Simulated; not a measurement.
## Which way does MgS + SnSe ⇌ MgSe + SnS run?

Plane-wave DFT with scalar-relativistic PAW potentials, cutoff 420 eV, Γ-centred meshes chosen by cell and gap, Gaussian smearing with energies taken to zero width. Every cell was relaxed (cell and atoms) in a run of its own, within the symmetry of its start. Functional: PBE.

Total energies hold large constants for each element; a whole number of eV per atom of each element is taken off below, which cancels in a balanced reaction.

| compound | lowest structure computed | structures tried | V (Å³/atom) | gap on mesh (eV) | E (eV per formula unit, common shift removed) |
| --- | --- | --- | --- | --- | --- |
| MgS | Fm-3m | 3 | 17.88 | 2.76 | -2.7488 |
| SnSe | Pnma | 6 | 28.29 | 0.67 | -1.1685 |
| MgSe | P6_3mc | 5 | 26.92 | 2.56 | -2.4025 |
| SnS | Pnma | 12 | 25.65 | 1.05 | -1.1869 |

Task: Work out the reaction energy at 0 K.

Result: ΔE = E(MgSe) + E(SnS) − E(MgS) − E(SnSe) = 0.328 eV, or 32 kJ per mole of reaction (82 meV/atom). The left side is lower: Mg takes S and Sn takes Se. All four are computed as solids; where they are solids at ordinary conditions entropy changes little. A lower structure that wasn't tried would shift the value, and mixed crystals may lie lower than either side. This functional puts MgSe lowest in P6_3mc, which isn't its usual phase at room temperature.

Timing: 4 timed runs behind this (PBE cell relaxation; inputs of 2 to 8 atoms) took 1.4 s to 2.9 min of wall time each, on 1 to 4 threads of various Arm Neoverse and Intel Xeon processors. Launch command of the longest: `dft run input.yaml --threads 4 --pin off --max-ram 8192MiB --backend cpu --events-out ev --progress --plain --runs-dir out`. The hosts were shared with other jobs. The program was a development build.
